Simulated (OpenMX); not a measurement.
**SnS under changes of volume**

One of the cells (24.863 Å³/atom); the others are scaled copies at fixed shape and fractional positions:

```
CELL_PARAMETERS angstrom
2.07400 -5.74000 0.00000
2.07400 5.74000 0.00000
0.00000 0.00000 4.17700
ATOMIC_POSITIONS crystal
Sn 0.12000 0.88000 0.75000
Sn 0.88000 0.12000 0.25000
S 0.34900 0.65100 0.75000
S 0.65100 0.34900 0.25000
```

Measurements of this composition are mostly on another form, of space group No. 62.

- Program: OpenMX 3.8.5
- Functional: LDA
- Potentials or basis: OpenMX 2013 LDA set, Sn7.0-s3p2d2, S7.0-s2p2d1f1, fixed grid of 54 × 54 × 56 points
- k mesh: 7 × 7 × 7
- Occupations: fermi-dirac, width 0.05 eV
- Spin: no spin polarisation

```csv
volume (Å³/atom),energy over the lowest point (meV/atom),gap on the mesh (eV),largest force (eV/Å)
23.371,0.00,0.10,0.239
23.869,7.08,0.13,0.160
24.366,17.89,0.18,0.223
24.863,31.84,0.28,0.355
25.360,48.57,0.42,0.495
25.858,67.71,0.60,0.606
26.355,?,?,?
```

Problem. What does the run at 26.355 Å³/atom give?

Solution. Energy over the lowest point 89.09 meV/atom; gap on the mesh 0.84 eV; largest force 0.681 eV/Å.

Worked out: A Birch-Murnaghan fit of order 3 (a polynomial in V^(-2/3)) to the other rows has its minimum at 22.83 Å³/atom, just outside them, with B0 = V·E''(V) = 74 GPa and B' = 5.6 at fixed shape and positions, which overstates the stiffness. It gives 88.84 meV/atom at 26.355 Å³/atom, against the run's 89.09. A parabola through the other rows of the gap, of slope 12 eV per unit of ln V there, extrapolates to 0.81 eV, against the run's 0.84.

Energies are extrapolated to zero smearing.

Caveats: the basis has few d functions beyond the semicore shells, which can make volumes several per cent too large; spin-orbit coupling is left out, which moves the levels of the heavy elements; an odd mesh through Γ misses points on the zone boundary, where band edges often lie; the cell was measured hot, at 905 K; the basis of atomic orbitals isn't converged, which shifts pressures, moduli and gaps.

Time and hardware: 7 timed runs behind this (LDA single point; inputs of 4 atoms) needed 1.9 to 2.4 min of wall time each (median 2.3 min), on one thread of Arm Neoverse V2. Launch command: `openmx SnS.dat -nt 1 > SnS.std`. The hosts were shared, so the times are rough.
